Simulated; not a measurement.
# ThS (Fm-3m): single point with PBE

Aim: the single point of ThS with PBE.

Program: an electronic-structure code. These are calculated values, not measurements. Logs are shortened: lines on timing, memory, paths and dates and some standing lists are left out, and cuts for length are marked.

## (1) Starting point

Symmetry: Fm-3m, No. 225, cubic system. The conventional cell has a = 5.682 Å, b = 5.682 Å, c = 5.682 Å, α = 90.00°, β = 90.00°, γ = 90.00°. Th (site symmetry m-3m) has 6 S at 2.84 Å as nearest neighbours. S (site symmetry m-3m) is surrounded by 6 Th at 2.84 Å.

## (2) Single point, PBE

Input file input.yaml:

```yaml
crystal:
  lattice:
    - [0.0, 2.841, 2.841]
    - [2.841, 0.0, 2.841]
    - [2.841, 2.841, 0.0]
  atoms:
    - { symbol: Th, position: [0.0, 0.0, 0.0] }
    - { symbol: S, position: [0.5, 0.5, 0.5] }
hamiltonian:
  xc: pbe
  pseudopotentials: { kind: paw }
kpoints:
  mp_grid: { grid: [8, 8, 8] }
scf:
  occupations: { method: gaussian, width: 0.05 }
output:
  forces: true
  stress: true
  eigenvalues: true
```

Potentials or basis: built-in PAW.

Launch:

```sh
> dft run input.yaml --threads 2 --pin off --max-ram 5632MiB --backend cpu --events-out ev --progress --plain --runs-dir out
```

The program printed:

```text
Warning: RAYON_NUM_THREADS=2 ignored (pool sized by the plan → 2); use --threads N
Engine: dft, x86_64-unknown-linux-gnu
Pseudopotentials: kind: paw
Pseudopotential: Th, paw, valence charge 12, recommended cutoff 420 eV (normal), Th.paw
Pseudopotential: S, paw, valence charge 6, recommended cutoff 420 eV (normal), S.paw
Functional definition: PBE
  parameter kappa = 0.804
  parameter beta = 0.06672455060314922
  exchange = pbe_x(kappa = kappa, mu = beta*pi^2/3)
  correlation = pbe_c(beta = beta)
Crystal: 2 atoms, lattice volume = 45.861 Å³
Basis set: ecut = 420 eV, 893 PW (Γ), exchange–correlation on 54×54×54 points (8 copies of the dense FFT grid, shifted against one another)
Bands: 13, of which v1, the nominal top of the filled ones, is band 9 counted from 1 (8 counted from 0)
Symmetry: 48 space group operations
Space group: Fm-3m (ITA 225), of the structure as read, at distance tolerance 3.6e-5 Å
k-points: 29 of 512
Non-local potential: Th, projectors of the file, l = 0: 3, l = 1: 2, l = 2: 2, l = 3: 3
Non-local potential: S, projectors of the file, l = 0: 2, l = 1: 2, l = 2: 2
PAW form: soft (Blöchl's): semilocal exchange-correlation on the pseudo side does not see the compensation charge
PAW one-centre angular grid: Th, 590 points (default); XC on 64 Gauss nodes
PAW one-centre angular grid: S, 110 points (default); XC on 64 Gauss nodes
Initial density: superposition of atomic densities (neutral atoms: chi_scale 0, normalization atom), corrected by the library's trained network
Initial wavefunctions: pseudopotential atomic-orbital guess
Functional: x = pbe(κ = 0.804, μ = 0.2195149727645171), c = pbe(β = 0.06672455060314922)
SCF iter   1: F=—  HF=-14139.413174 eV  |F-HF|=—  |Δ(HF+E_count)|=         —  Δρ=2.39e-3  dr2=1.16e-3  ethr=1.77e-3  ⟨swp⟩=4.8  Hψ=1940  notcnv=0
preconditioner: auto → Kerker (q_TF=auto, 2.335 Å⁻¹)  [metal: Δε(μ)=0.010 eV  Ē_g=11.892 eV  σ=0.050 eV  W_gap=0.11  n_scr=14 (ndim 8)  ℏωp=21.9 eV  f_vac=0.000  D(μ)=3.66/eV (n_scr^D=50)]
SCF iter   2: F=—  HF=-14139.412402 eV  |F-HF|=—  |Δ(HF+E_count)|=   7.72e-4  Δρ=1.36e-3  dr2=3.13e-4  ethr=6.42e-6  ⟨swp⟩=2.2  Hψ=836  notcnv=0
SCF iter   3: F=—  HF=-14139.412801 eV  |F-HF|=—  |Δ(HF+E_count)|=   3.99e-4  Δρ=2.40e-4  dr2=8.60e-6  ethr=1.74e-6  ⟨swp⟩=2.0  Hψ=528  notcnv=0
SCF iter   4: F=—  HF=-14139.412848 eV  |F-HF|=—  |Δ(HF+E_count)|=   4.75e-5  Δρ=8.96e-5  dr2=1.49e-6  ethr=4.78e-8  ⟨swp⟩=2.8  Hψ=610  notcnv=0
iter 5 did not close the SCF: its close was put off for the readings that it lacked (scf_convergence_deferred on its scf_iter line)
SCF iter   5: F=-14139.412849 eV  HF=-14139.412849 eV  |F-HF|=1.70e-8  |Δ(HF+E_count)|=   1.05e-6  Δρ=1.19e-5  dr2=3.19e-8  ethr=8.27e-9  ⟨swp⟩=2.9  Hψ=607  notcnv=0
SCF iter   6: F=-14139.412849 eV  HF=-14139.412849 eV  |F-HF|=1.15e-10  |Δ(HF+E_count)|=   2.13e-8  Δρ=1.83e-6  dr2=1.21e-9  ethr=1.77e-10  ⟨swp⟩=2.4  Hψ=1451  notcnv=0
SCF 1 converged in 6 iterations: F = -14139.412849 eV  dr2 = 1.21e-9
SCF converged after 6 iterations
Free energy (F): -14139.412849 eV
Harris-Foulkes:  -14139.412849 eV  (|F-HF|=1.15e-10)
Internal energy: -14139.408319 eV  (E = F + TS)
E sigma→0 (E₀):  -14139.410584 eV
Entropy (-TS):   -0.004530 eV (-2.265 meV/atom)
Fermi energy:    15.154330 eV
--- Per-component energies (eV) ---
  E_band       = 24.119947
  E_kinetic    = 337.881424
  E_local      = -384.646586  (includes V_loc(G=0)·N_el)
  E_nonlocal   = 188.587977
  E_hartree    = 101.390141
  E_xc         = -487.773835
  E_vxc        = -267.634979  (∫ρ·V_xc dr)
  E_paw        = -12650.278241  (= ΣΔE_a)
  E_vpaw       = -52.848007  (= ΣTr[D̂ρ^β])
  E_aug_tail   = 0.000002  (compensation charges beyond the density's cutoff)
  E_ewald      = -1244.569201
  E_smearing   = -0.004530  (= −TS)
  E_closure    = 0.000000  (closes the sum)
  Σ components = -14139.412849   (vs F -14139.412849, Δ=0.00e0)
--- Forces (eV/Å), atoms counted from 1 ---
  atom   1  Th     0.00000000     0.00000000    -0.00000000
  atom   2  S      0.00000000    -0.00000000     0.00000000
  max |Σ_I F_I| component: 4.80e-30 eV/Å
--- Stress (GPa, compression-positive) ---
        2.352348      -0.000000       0.000000
        0.000000       2.352348       0.000000
       -0.000000       0.000000       2.352348
  P = ⅓ Tr σ = 2.3523 GPa (23.523 kbar)
--- Band table (eV; the first three rows and the last of 29) ---
  k-point 0: bands = ["-24.6910", "-2.4230", "-2.4230", "-2.4230", "0.2265", "10.9932", "10.9932", "10.9932", "14.6180", "14.6180", "14.6180", "15.8447", "15.8447"]
  k-point 1: bands = ["-24.6816", "-2.8063", "-2.4359", "-2.4359", "0.6756", "10.4139", "10.6748", "10.6748", "14.4210", "14.8404", "14.8404", "16.2403", "16.2403"]
  k-point 2: bands = ["-24.6587", "-3.4694", "-2.4666", "-2.4666", "1.5107", "9.3395", "10.0717", "10.0717", "14.5034", "15.4081", "15.4081", "16.8327", "16.8327"]
  k-point 28: bands = ["-24.6058", "-3.1703", "-3.1703", "-3.1635", "1.2931", "9.3556", "11.0256", "11.0256", "14.7378", "14.7378", "16.9284", "16.9284", "17.0392"]
```

Run time: 1.9 s. Hardware: 2 threads of AMD EPYC 7R43 (Zen 3), shared host; peak memory 0.38 GiB.

What came out:

| Quantity | Value |
| --- | --- |
| Free energy | -14139.4128 eV |
| Pressure | 2.4 GPa |
| Band gap on the k mesh | none (metal or under the smearing width) |

Caveat: spin-orbit coupling is left out, which moves the levels of the heavy elements.
